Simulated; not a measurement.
Compressing ZnCdSeS: a fit and a missing row

ZnCdSeS, P3m1, a = 4.089 Å, c = 6.830 Å. The structure is a Materials Project entry; whether it is the stable form wasn't checked. The program: PBE, PAW, 420 eV, Γ-centred 12×12×6 mesh on 4 atoms, Gaussian smearing 0.02 eV; no spin polarisation. Shape and atoms are relaxed at each volume; pressure is positive in compression.

| V (Å³/atom) | P (GPa) |
| --- | --- |
| 22.497 | 6.00 |
| 23.239 | ? |
| 23.981 | 1.69 |
| 24.722 | 0.00 |
| 25.464 | -1.43 |
| 26.206 | -2.66 |

**Question.** Take V0 = 24.722 Å³/atom, fit the third-order Birch–Murnaghan form to the other rows, and predict the missing pressure.

**Answer.** With the Eulerian strain f = ½[(V0/V)^(2/3) − 1] and y = P/[3f(1 + 2f)^(5/2)], the form is the line y = B0 + 1.5 B0 (B0′ − 4) f. Rows (f, y): 0.03245, 52.7; 0.01025, 52.2; -0.00976, 51.3; -0.01906, 51.3. Means f = 0.003470, y = 51.875; Σ(Δf)² = 0.001568, ΣΔfΔy = 0.04667; the slope is their ratio. y = 51.77 + 29.76 f GPa, so B0 = 51.8 GPa and B0′ = 4 + 2 × (29.76)/(3 × 51.77) = 4.38. At V = 23.239, f = 0.02105, y = 52.40 and P = 3.67 GPa. The run gave 3.67 GPa, the same to the digits shown.

1 further run of this set didn't finish or converge.

Wall times with 4 atoms in the input, where recorded: PBE fixed-volume relaxation (5 runs), 3.6 to 4.3 min each; PBE cell relaxation, 4.5 min. They ran on one thread of Arm Neoverse N1. Each time covers all that its run computed. The hosts were shared with other jobs. The program was a development build.
